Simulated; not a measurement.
## SiC: from supercell energies to defect levels (Cu on the Si site)

All numbers below come from DFT PBE, scalar-relativistic, plane waves, PAW. Run with 420 eV cutoff, 2×2×2 k-mesh, shifted by half a step, Gaussian smearing of 0.01 eV, collinear spin.

Host crystal, relaxed:

```
Si C
1.0
     3.09194    0.00000    0.00000
    -1.54597    2.67770    0.00000
     0.00000    0.00000    5.07429
Si C
2 2
Direct
  0.33333 0.66667 0.49958
  0.66667 0.33333 0.99958
  0.33333 0.66667 0.87542
  0.66667 0.33333 0.37542
```

The Cu on the Si site was set at (0.333, 0.667, 0.500) of the host cell, in a supercell of 48 sites (504 Å³), relaxed at fixed cell in each charge q. The host's Kohn–Sham gap is 2.31 eV and its static dielectric constant 10.6 (mean). For each charge: the supercell's free energy over the neutral one with q electrons exchanged at the valence band top, F(q) − F(0) + qE_v; the image-charge term; and the term that aligns the potential far from the defect with the host's.

| q | F(q) − F(0) + qE_v (eV) | image charge (eV) | alignment (eV) |
| --- | --- | --- | --- |
| +1 | -0.179 | 0.243 | -0.039 |
| 0 | 0.000 | 0.000 | 0.000 |
| -1 | 0.578 | 0.243 | -0.107 |

Add the terms and find the levels between neighbouring charges, ε(q/q′) = [A(q′) − A(q)]/(q − q′), with and without the two corrections.

A(q): 0.024 eV for +1, 0.000 eV for 0, 0.714 eV for -1.
```json
{"level": "(+1/0)", "corrected (eV over E_v)": "-0.02", "uncorrected (eV)": "0.18"}
{"level": "(0/-1)", "corrected (eV over E_v)": "0.71", "uncorrected (eV)": "0.58"}
```

As a check, a point charge in a simple cubic cell of this volume has q²αe²/(2εL) = 0.242 q² eV (e² = 14.40 eV Å, α = 2.837, L = 7.96 Å); the shape of the real cell and the anisotropy of ε can change it somewhat. The term grows as q², so it pushes donor levels down and acceptor levels up. The program doubts the alignment for q = +1, so levels beside it are uncertain by about that term.

Which of these charges is lowest with the Fermi level at the valence band top, at mid-gap and at the conduction band bottom?

The line A(q) + qE_F that lies lowest gives the charge: 0 at E_F = 0.00 eV, -1 at E_F = 1.15 eV, -1 at E_F = 2.31 eV. (+1/0) falls outside this Kohn–Sham gap, so the change of charge isn't reached within it; the real gap is usually wider and may hold a localised level, while a level that comes from a carrier in the host's bands only marks the band edge and moves with it. In charge +1 the cell has partly filled levels, from a carrier spread over the host's bands, a defect level that the small cell broadens into a band, or a degenerate defect level that the symmetric start can't split, so the levels beside it are doubtful. In charge +1 the extra carrier may sit in the host's bands, sampled away from their edge; a term of -0.02 eV would put the level beside it at that edge (it also undoes corrections that don't apply to a spread carrier) and isn't included above. Charges beyond those computed could lie lower near the band edges.

The neutral defect forms at 5.22 eV with atoms taken from and returned to the elements. What are the formation energies at those three Fermi levels, and what share of sites would hold the defect at 1200 K with E_F at mid-gap, if the host still stood at that temperature?

E_f = E_f(0) + A(q) + qE_F = 5.22, 4.78, 3.63 eV. In the dilute limit the share is exp(−E_f/k_BT) = exp(−4.779/0.1034) = 8.5×10⁻²¹, leaving out degeneracy and vibrational entropy. Both elements stand at their elemental potentials, a limit that the host or competing compounds often put out of reach. The small cell and the narrow Kohn–Sham gap leave errors of tenths of an eV or more, which change the share by orders of magnitude.

Run times: 7 of the runs behind this took 1.4 to 79 s of wall time each (median 5.4 s), on 1 to 4 threads of AMD EPYC 9R14 (Zen 4), where recorded. For example: PBE single point, 2.6 s on 4 threads; PBE relaxation (3 runs), 56 to 79 s each on 4 threads. Launch command of the longest: `dft run input.yaml --threads 4 --pin off --max-ram 6144MiB --backend cpu --events-out ev --progress --plain --runs-dir out`. Each time covers all that its run computed. Some machines were shared with other jobs. The program was a development build.
